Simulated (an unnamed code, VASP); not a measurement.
Two plane-wave programs on InP

File INCAR:

```
SYSTEM = InP
ALGO = Normal
EDIFF = 1E-7
ENCUT = 520
GGA = PE
ISIF = 2
ISMEAR = -1
LASPH = .TRUE.
LCHARG = .FALSE.
LREAL = .FALSE.
LWAVE = .FALSE.
NBANDS = 26
NELM = 60
PREC = Accurate
SIGMA = 0.05
```

KPOINTS

```
k-points
0
G
  7 7 4
  0 0 0
```

Contents of POSCAR:

```
InP
1.0
    4.2498590674      0.0000000000      0.0000000000
   -2.1249295336      3.6804859148      0.0000000000
    0.0000000000      0.0000000000      6.9741415806
In P
2 2
Direct
    0.3333333333      0.6666666667      0.0001962500
    0.6666666667      0.3333333333      0.5001962500
    0.3333333333      0.6666666667      0.3748047500
    0.6666666667      0.3333333333      0.8748047500
```

Contents of input.yaml:

```yaml
crystal:
  lattice:
    - [4.2498590674, 0.0, 0.0]
    - [-2.1249295336, 3.6804859148, 0.0]
    - [0.0, 0.0, 6.9741415806]
  atoms:
    - { symbol: In, position: [0.3333333333, 0.6666666667, 0.00019625] }
    - { symbol: In, position: [0.6666666667, 0.3333333333, 0.50019625] }
    - { symbol: P, position: [0.3333333333, 0.6666666667, 0.37480475] }
    - { symbol: P, position: [0.6666666667, 0.3333333333, 0.87480475] }
hamiltonian:
  xc: pbe
  pseudopotentials: { kind: paw }
kpoints:
  mp_grid: { grid: [7, 7, 4] }
scf:
  occupations: { method: fermi_dirac, width: 0.05 }
output:
  forces: true
  stress: true
  eigenvalues: true
  write_density: true
  write_potential: true
  elf: true
  volumetric_format: npy
```

Change from the starting cell: volume scaled by 1.06.

Alike in both runs: task single point; functional PBE; k mesh 7 × 7 × 4; occupations fermi-dirac, width 0.05 eV; no spin polarisation.

|  | VASP | unnamed code |
| --- | --- | --- |
| version | VASP 6.6.1 | unnamed code |
| potentials or method | VASP PAW PBE potentials, release 64 (In_d, P) | unnamed-code PAW |
| plane-wave cutoff (eV) | 520 | 420 |
| valence electrons in the cell | 36 | 36 |

```csv
,VASP,unnamed code,unnamed code less VASP
gap on the k mesh at the Fermi level (eV),0.33,0.33,+0.003
least direct gap on the mesh (eV),0.33,0.33,+0.003
pressure (GPa),-1.7,-1.7,+0.04
rms of the force components (eV/Å),0.007,0.006,-0.0002
```

Atom by atom the forces differ by 0.000 eV/Å (rms over components).

Caveats: spin-orbit coupling is left out, which moves the levels of the heavy elements; odd divisions of the mesh miss points on the zone boundary, where band edges often lie, so the gap on the mesh can be too wide (unnamed code).

Run times:

|  | VASP | unnamed code |
| --- | --- | --- |
| wall time | not given | 12 s |
| run on | 1 core | 1 thread |
| processor | AMD EPYC 9R45 (Zen 5) | Intel Xeon at 2.3 GHz |
| launch command | `mpirun -np 1 vasp_std > vasp.out` | `dft run input.yaml --threads 1 --pin off --max-ram 3584MiB --backend cpu --events-out ev --progress --plain --runs-dir out` |

Each time is that of a single run on a shared host, so it is rough. A run may also have computed things that aren't shown. The unnamed code was a development build. These times show the scale of the cost.
